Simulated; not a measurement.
Runs of the program on La. The structure is hexagonal, space group P6_3/mmc (No. 194). The conventional cell has a = 3.750 Å, b = 3.750 Å, c = 6.070 Å, α = 90.00°, β = 90.00°, γ = 120.00°. La (site symmetry -6m2) is surrounded by 12 La at 3.73 to 3.75 Å. This isn't the form of La at room conditions, which is double hcp.

| level | cutoff (eV) | pressure (GPa) |
| --- | --- | --- |
| PBEsol | 120 | -1.4 |
| LDA | 120 | -2.8 |
| PBE | 121 | 0.7 |
| r2SCAN | 121 | (a) |

Alike in all rows: task band structure; potentials or basis all-electron LAPW, scalar-relativistic; no spin polarisation; cell as given; k mesh 8 × 8 × 5; smearing fermi-dirac 0.05 eV; basis error allowed 0.001 eV/atom.

Question: Fill in the values left out.

Answer: (a) 0.9.

Timing: 4 timed runs behind this (inputs of 2 atoms) took 5.7 to 6.8 s of wall time each, on 2 threads of Arm Neoverse V2. The hosts were shared, and the program was a development build.
